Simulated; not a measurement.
Theory: DFT PBE, scalar-relativistic, plane waves, PAW. All cells share a 420 eV cutoff and Γ-centred k meshes spaced about 0.3 Å⁻¹ or finer (0.25 for metals, 2π included). No spin polarisation in the final relaxations.

All energies are static (0 K, no zero-point motion). All come from trial cells, and lower structures may exist.

Question: Order these relaxed structures of SnSe2 by energy, lowest first, with the energy over the lowest of them.
A.

```
Sn Se
1.0
    -3.34545    5.47062    3.38497
     3.34545   -5.47062    3.38497
     3.34545    5.47062   -3.38497
Sn Se
2 4
Direct
  0.25000 0.25000 0.00000
  0.75000 0.75000 0.00000
  0.12441 0.79218 0.91658
  0.87559 0.20782 0.08342
  0.62441 0.70782 0.33223
  0.37559 0.29218 0.66777
```

B.

```
Sn Se
1.0
     3.87178    0.00000    0.00000
    -1.93589    3.35306    0.00000
     0.00000    0.00000    6.98585
Sn Se
1 2
Direct
  0.00000 0.00000 0.00000
  0.33333 0.66667 0.22822
  0.66667 0.33333 0.77178
```

Answer: B (0 meV/atom), A (50 meV/atom). Forms: B cadmium iodide type, P-3m1; A Ibam. Counting Se atoms around Sn (those within 1.25 times the shortest such distance or 1.15 times the sum of covalent radii, 1.27 where that leaves under three): B has Sn 6; A has Sn 4.

No dispersion correction is applied, so the spacing and binding between layers, chains or molecules are poorly described (P-3m1, Ibam), and this can change margins and order among such cells. With atoms moved at random, P-3m1 came back. Without a clear test, and held by symmetry: Ibam. The P-3m1 cell has the structure into which a cell as deposited in COD relaxes. Some types were kept out of the candidates beforehand, so the set may lack a known form.

Run times: 5 of the runs behind this (PBE cell relaxation; inputs of 3 to 6 atoms) needed 2.8 to 74 s of wall time each (median 25 s), on one thread of AMD EPYC 9R45 (Zen 5). Launch command: `dft run input.yaml --threads 1 --pin off --max-ram 2560MiB --backend cpu --events-out ev --progress --plain --runs-dir out`. The hosts were shared, and the program was a development build.
